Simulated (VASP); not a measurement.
In2Pt (Damiaoite):

```xyz
3
Lattice="0.0000 3.1820 3.1820 3.1820 0.0000 3.1820 3.1820 3.1820 0.0000" Properties=species:S:1:pos:R:3 pbc="T T T"
In    1.5910    1.5910    1.5910
In    4.7730    4.7730    4.7730
Pt    0.0000    0.0000    0.0000
```

```yaml
Program: VASP 6.6.1
Task: relaxation of cell and atoms
Functional: PBE
Potentials_or_basis: VASP PAW PBE potentials, release 64 (In_d, Pt)
Cutoff: 600 eV
k_mesh: 12 × 12 × 12
Occupations: gaussian, width 0.1 eV
Spin: no spin polarisation
```

At the start: pressure 5.6 GPa; volume 21.48 Å³/atom.

Problem. Where does the relaxation end?

Solution. Over 3 steps the energy falls by 19.0 meV/atom and the volume is 22.65 Å³/atom (+5.4 %); space group Fm-3m (No. 225, to 0.05 Å).

Step by step:
| step | energy change (eV) | largest force (eV/Å) | pressure (GPa) | volume (Å³) |
| --- | --- | --- | --- | --- |
| 1 | 0.0000 | 0.0000 | 5.56 | 64.44 |
| 2 | -0.0051 | 0.0000 | -4.17 | 71.64 |
| 3 | -0.0570 | 0.0000 | -0.03 | 67.94 |

Final structure:
```xyz
3
Lattice="0.0000 3.2386 3.2386 3.2386 0.0000 3.2386 3.2386 3.2386 0.0000" Properties=species:S:1:pos:R:3 pbc="T T T"
In    1.6193    1.6193    1.6193
In    4.8579    4.8579    4.8579
Pt    0.0000    0.0000    0.0000
```

The PBE cell relaxation behind this (3 atoms in its input) took 4.1 min of wall time on one MPI rank of Intel Xeon Platinum 8488C (Sapphire Rapids). The command was `mpirun -np 1 vasp_std > vasp.out`. The host was shared, so the time is rough.
